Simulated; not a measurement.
Write the native input for the program that does the following.

| Item | Value |
| --- | --- |
| Task | single point |
| Functional | PBE |
| Potentials or basis | built-in PAW |
| Cutoff | 420 eV (not typed: the program's choice for these potentials) |
| k mesh | 8 × 8 × 8 |
| Occupations | fermi-dirac, width 0.05 eV |
| Spin | no spin polarisation |

Crystal: MnAu.

```
CELL_PARAMETERS angstrom
3.20776 0.00000 0.00000
0.00000 3.20776 0.00000
0.00000 0.00000 3.20776
ATOMIC_POSITIONS crystal
Au 0.00000 0.00000 0.00000
Mn 0.50000 0.50000 0.50000
```

The cell comes from a database or a generator and needn't be the stable form of this composition.

These files were run (other wordings do the same):

input.yaml

```yaml
crystal:
  lattice:
    - [3.20775807, 0.0, 0.0]
    - [0.0, 3.20775807, 0.0]
    - [0.0, 0.0, 3.20775807]
  atoms:
    - { symbol: Au, position: [0.0, 0.0, 0.0] }
    - { symbol: Mn, position: [0.5, 0.5, 0.5] }
hamiltonian:
  xc: pbe
  pseudopotentials: { kind: paw }
kpoints:
  mp_grid: { grid: [8, 8, 8] }
scf:
  occupations: { method: fermi_dirac, width: 0.05 }
output:
  forces: true
  stress: true
  eigenvalues: true
  write_density: true
  write_potential: true
  elf: true
  volumetric_format: npy
```

Potentials or basis: built-in PAW.

Launch:

```console
$ dft run input.yaml --threads 2 --pin off --max-ram 5632MiB --backend cpu --events-out ev --progress --plain --runs-dir out
```

Results of the run:

```yaml
Pressure: -17.6 GPa
Band_gap_on_the_k_mesh: none (metal or under the smearing width)
```

Wall time 1.9 s on 2 threads of Arm Neoverse N1, with other jobs on the host, peak memory 0.31 GiB.
